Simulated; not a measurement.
# Fixed-spin-moment curve of TiGa (P4/mmm)

```
Ti Ga
1.0
     2.79596    0.00000    0.00000
     0.00000    2.79596    0.00000
     0.00000    0.00000    3.95289
Ti Ga
1 1
Cartesian
  1.3980 1.3980 1.9764
  0.0000 0.0000 0.0000
```

The geometry is a structure from the Materials Project, held fixed and not relaxed.

Common settings: LDA, 14×14×10 k mesh, Fermi–Dirac smearing of 0.05 eV. PAW means the program on its default frozen-core files; LAPW is all-electron LAPW. Site moments are integrated in spheres about the atoms, whose radii differ between the methods. Start moments of the first PAW run (μB): Ti1 1.

The total moment M of the cell is held by giving each spin its own Fermi level. Half their difference over μB is the field that would hold M, so μB·B = dF/dM. Energies count from each method's free run. The held moment starts spread evenly over Ti1.

The free PAW run: The moments died out: the run ends unmagnetised.

| M (μB/cell) | ΔF PAW (meV/cell) | ΔF LAPW (meV/cell) | B, PAW (T) | largest site moment, PAW (μB) | pressure, PAW (GPa) |
| --- | --- | --- | --- | --- | --- |
| 0.00 | 0.0 | 0.0 | – | 0.00 | -7.0 |
| 0.10 | +1.5 | – | +532 | 0.07 | -6.9 |
| 0.20 | +6.2 | +6.2 | +1108 | 0.15 | -6.9 |
| 0.35 | +21.1 | +21.1 | +2401 | 0.26 | -6.8 |
| 0.50 | +47.5 | – | +3592 | 0.37 | ? |
| 0.75 | +107.9 | – | +4779 | 0.56 | -5.8 |
| 1.00 | +193.2 | +193.2 | +6884 | 0.75 | ? |
| 1.40 | +380.3 | +380.4 | +9342 | 1.05 | -2.9 |

**Question.** Fill in "pressure, PAW (GPa)" for the row "1.00".

**Answer.** -4.9.

**Question.** Fill in "pressure, PAW (GPa)" for the row "0.50".

**Answer.** -6.5.

**Question.** The unpolarised density of states at the Fermi level, averaged over the smearing, is 1.53 states/eV per cell. What Stoner enhancement follows from the smallest held moment?

**Answer.** S = M/(μB·B·N) = 0.10/(0.0308 eV × 1.53/eV) ≈ 2.1, so I·N/2 ≈ 0.53; the Stoner criterion for ferromagnetism asks for 1. On this mesh S is a rough figure.

**Question.** Fit ΔF = E₀ + a₂M² + a₄M⁴ to the PAW points up to M = 1.00 μB, leaving out M = 0.35. What does the fit give, and how well does it predict the point left out?

**Answer.** E₀ = -0.6 meV, a₂ = +191.18 meV/μB², a₄ = +2.594 meV/μB⁴, with a worst miss of 0.9 meV. At M = 0.35 it gives +22.9 meV against the computed +21.1. Since a₂ > 0 the fit has its minimum at M = 0.

Separate runs put a uniform field on the spins (g = 2):

| field (T) | M PAW (μB/cell) | M LAPW (μB/cell) |
| --- | --- | --- |
| 200 | 0.038 | 0.038 |
| 1000 | 0.183 | 0.183 |
| 3000 | 0.417 | 0.417 |

The PAW files were made with PBE; the program remakes their cores once for the run's functional and then keeps them frozen. The runs typed with the search for lower states off end where their start leads. These are results for the start and cell typed. The real compound can order otherwise, in a larger cell, or not at all, since semilocal functionals at zero temperature often overstate magnetism.

Time and hardware: 22 timed runs behind this (inputs of 2 atoms) needed 5.8 s to 1.8 min of wall time each (median 22 s), on one thread of Arm Neoverse V2. Launch command: `dft run input.yaml --threads 1 --pin off --max-ram 3072MiB --backend cpu --events-out ev --progress --plain --runs-dir out`. The hosts were shared, so the times are rough. The program was a development build.
